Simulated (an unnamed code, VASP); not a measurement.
LuH2: VASP beside the unnamed code

File INCAR:

```
SYSTEM = LuH2
PREC = Accurate ; ENCUT = 520
EDIFF = 1E-7 ; ISMEAR = -1
SIGMA = 0.05 ; LREAL = .FALSE.
LASPH = .TRUE. ; NELM = 100
ALGO = Normal ; ISIF = 2
LWAVE = .FALSE. ; LCHARG = .FALSE.
GGA = PE ; NBANDS = 20
```

The input KPOINTS:

```
regular mesh
0
G
  9 9 9
  0 0 0
```

Contents of POSCAR:

```
LuH2
1.0
    0.0000000000      2.4651284426      2.4651284426
    2.4651284426      0.0000000000      2.4651284426
    2.4651284426      2.4651284426      0.0000000000
Lu H
1 2
Direct
    0.0000000000      0.0000000000      0.0000000000
    0.7500000000      0.7500000000      0.7500000000
    0.2500000000      0.2500000000      0.2500000000
```

File input.yaml:

```yaml
crystal:
  lattice:
    - [0.0, 2.4651284426, 2.4651284426]
    - [2.4651284426, 0.0, 2.4651284426]
    - [2.4651284426, 2.4651284426, 0.0]
  atoms:
    - { symbol: Lu, position: [0.0, 0.0, 0.0] }
    - { symbol: H, position: [0.75, 0.75, 0.75] }
    - { symbol: H, position: [0.25, 0.25, 0.25] }
hamiltonian:
  xc: pbe
  pseudopotentials: { kind: paw }
kpoints:
  mp_grid: { grid: [9, 9, 9] }
scf:
  occupations: { method: fermi_dirac, width: 0.05 }
output:
  forces: true
  stress: true
  eigenvalues: true
  write_density: true
  write_potential: true
  elf: true
  volumetric_format: npy
```

Change from the starting cell: volume scaled by 0.94.

Alike in both runs: task single point; functional PBE; k mesh 9 × 9 × 9; occupations fermi-dirac, width 0.05 eV; no spin polarisation.

|  | VASP | unnamed code |
| --- | --- | --- |
| version | VASP 6.6.1 | unnamed code |
| potentials or method | VASP PAW PBE potentials, release 64 (Lu, H) | unnamed-code PAW |
| plane-wave cutoff (eV) | 520 | 420 |
| valence electrons in the cell | 27 | 27 |

```tsv
	VASP	unnamed code	unnamed code less VASP
gap on the k mesh at the Fermi level (eV)	none	none	-
pressure (GPa)	5.9	5.5	-0.37
```

A gap of «none» marks a metal or a gap that the smearing closes. The functional is the same, so the differences come from potentials, cutoffs and numerics.

The runs have no spin-orbit coupling, so splittings on Lu are missing.

How long it took:

|  | VASP | unnamed code |
| --- | --- | --- |
| wall time | not given | 3.3 s |
| run on | 1 core | 1 thread |
| processor | Intel Xeon Platinum 8559C (Emerald Rapids) | Intel Xeon at 2.3 GHz |
| launch command | `mpirun -np 1 vasp_std > vasp.out` | `dft run input.yaml --threads 1 --pin off --max-ram 3584MiB --backend cpu --events-out ev --progress --plain --runs-dir out` |

Each time is that of a single run on a shared host, so it is rough. A time includes anything else that the run computed. The unnamed code was a development build.
